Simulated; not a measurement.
# SrGaSnH: one atom moved over a plane

All numbers below come from DFT r2SCAN, scalar-relativistic, plane waves, PAW. Settings: plane waves to 500 eV, k-mesh 6×6×6 (Γ-centred), Gaussian smearing 0.05 eV. No spin polarisation. Energies are free energies at this smearing, counted from the undisturbed cell; pressure is positive in compression.

The starting cell (as given, not relaxed at this level; it stands at -1.2 GPa, and it needn't be the usual structure):

```yaml
crystal:
  lattice:
    - [4.48290, 0.00000, 0.00000]
    - [-2.24145, 3.88231, 0.00000]
    - [0.00000, 0.00000, 5.19120]
  atoms:
    - { symbol: Sr, position: [0.00000, 0.00000, 0.00000] }
    - { symbol: Ga, position: [0.66667, 0.33333, 0.60060] }
    - { symbol: Sn, position: [0.33333, 0.66667, 0.45210] }
    - { symbol: H, position: [0.66667, 0.33333, 0.93660] }
```

Atom 2 (Ga) is moved by p along (0.000, 1.000, 0.000) and q along (0.000, 0.000, 1.000) (Å), all else fixed. Points are written (p, q).

Energy above the undisturbed cell in eV/cell (a dash: not computed):

| p \ q | -0.450 | -0.225 | 0.000 | 0.450 |
| --- | --- | --- | --- | --- |
| -0.450 | 1.72 | 1.33 | 0.99 | 1.64 |
| 0.000 | 0.38 | – | 0.00 | 1.45 |
| 0.450 | 1.11 | – | 0.61 | 1.56 |

Pressure in GPa:

```csv
p \ q,-0.450,-0.225,0.000,0.450
-0.450,4.2,3.2,2.4,4.8
0.000,-1.1,–,-1.2,3.9
0.450,1.7,–,0.9,4.3
```

Gap on the k-mesh in eV:

```csv
p \ q,-0.450,-0.225,0.000,0.450
-0.450,0.00,0.00,0.00,0.19
0.000,0.05,–,0.76,0.63
0.450,0.00,–,0.00,0.05
```

Where the gap reads zero the k-mesh, chosen for the insulator, is on the coarse side.

Timing: 10 of the runs behind this (r2SCAN single point; inputs of 4 atoms) took 16 to 43 s of wall time each (median 33 s), on one thread of Arm Neoverse V1 or Arm Neoverse V2. Launch command: `dft run input.yaml --threads 1 --pin off --max-ram 2560MiB --backend cpu --events-out ev --progress --plain --runs-dir out`. The hosts were shared, so the times are rough. The program was a development build.
